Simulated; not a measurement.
Runs of the program on BaAs2Ru2. The structure is tetragonal, space group I4/mmm (No. 139). The conventional cell has a = 4.171 Å, b = 4.171 Å, c = 12.425 Å, α = 90.00°, β = 90.00°, γ = 90.00°. Ba (site symmetry 4/mmm) has 8 As at 3.50 Å and 8 Ru at 3.74 Å as nearest neighbours. Ru (site symmetry -4m2) has 4 As at 2.42 Å as nearest neighbours. Around As (site symmetry 4mm) lie 4 Ru at 2.42 Å. The cell is a database's computed one.

```tsv
task	level	spin	cell	k mesh	cutoff (eV)	smearing	points for each segment of the path	gap on the mesh (eV)	pressure (GPa)	relaxed volume (Å³/atom)	largest force (eV/Å)
relaxation of cell and atoms	BLYP+D4	off	relaxed	9 × 9 × 9	420	fermi-dirac 0.05 eV	-	-	0.0	21.67	-
band structure	revPBE	off	as given	9 × 9 × 9	420	fermi-dirac 0.05 eV	14	none	3.3	-	(b)
relaxation of cell and atoms	BLYP+D3(BJ)	off	relaxed	9 × 9 × 9	420	fermi-dirac 0.05 eV	-	-	0.0	20.99	-
single point	PBE	off	as given	9 × 9 × 9	420	gaussian 0.014 eV	-	none	1.6	-	0.39
band structure	BLYP	off	as given	9 × 9 × 9	420	fermi-dirac 0.05 eV	14	none	(d)	-	(c)
single point	PBE	off	as given	9 × 9 × 9	420	gaussian 0.015 eV	-	none	1.6	-	0.39
relaxation of cell and atoms	revPBE+D4	off	relaxed	9 × 9 × 9	420	fermi-dirac 0.05 eV	-	none	0.0	20.94	-
band structure	r2SCAN	off	as given	9 × 9 × 9	500	fermi-dirac 0.05 eV	14	none	-0.5	-	-
relaxation of cell and atoms	BLYP	off	relaxed	9 × 9 × 9	420	fermi-dirac 0.05 eV	-	-	0.0	(a)	-
single point	PBE	off	as given	9 × 9 × 9	420	gaussian 0.013 eV	-	none	1.6	-	0.39
band structure	r2SCAN	SOC, no magnetisation	as given	7 × 7 × 7	500	fermi-dirac 0.05 eV	14	none	-0.6	-	-
relaxation of cell and atoms	revPBE+D3(BJ)	off	relaxed	9 × 9 × 9	420	fermi-dirac 0.05 eV	-	-	0.0	20.43	-
```

Alike in all rows: potentials or basis built-in PAW.

Problem. Fill in the values left out.

Solution. (a) 23.13; (b) 0.48; (c) 0.79; (d) 7.6.

Caveats: the PAW data sets come from PBE, with cores solved anew for the run's functional, which leaves a small shift of forces and pressure (some runs); the plane-wave basis is chosen anew once the cell has moved, so the energies of steps on either side of that aren't comparable (some runs); spin-orbit coupling is left out, which moves the levels of the heavy elements (some runs); pairwise dispersion overbinds metals, which lowers pressure and volume (some runs).

A k mesh can miss the band edges, and rows without SOC leave out spin-orbit coupling on As, Ba, Ru.

A gap of «none» marks a metal or a gap under the smearing width.

Timing: 12 timed runs behind this (inputs of 5 atoms) took 2.9 s to 2 min of wall time each (median 13 s), on 2 threads of AMD EPYC 9R45 (Zen 5). For example: PBE single point (3 runs), 2.9 to 3.3 s each; revPBE band structure, 8 s; BLYP+D4 cell relaxation, 13 s; revPBE+D3(BJ) cell relaxation, 16 s; BLYP cell relaxation, 16 s; r2SCAN band structure with spin-orbit coupling, 2 min. Launch command: `dft run input.yaml --threads 2 --pin off --max-ram 5632MiB --backend cpu --events-out ev --progress --plain --runs-dir out`. This isn't a like-for-like benchmark. The hosts were shared, so the times are rough. The program was a development build.
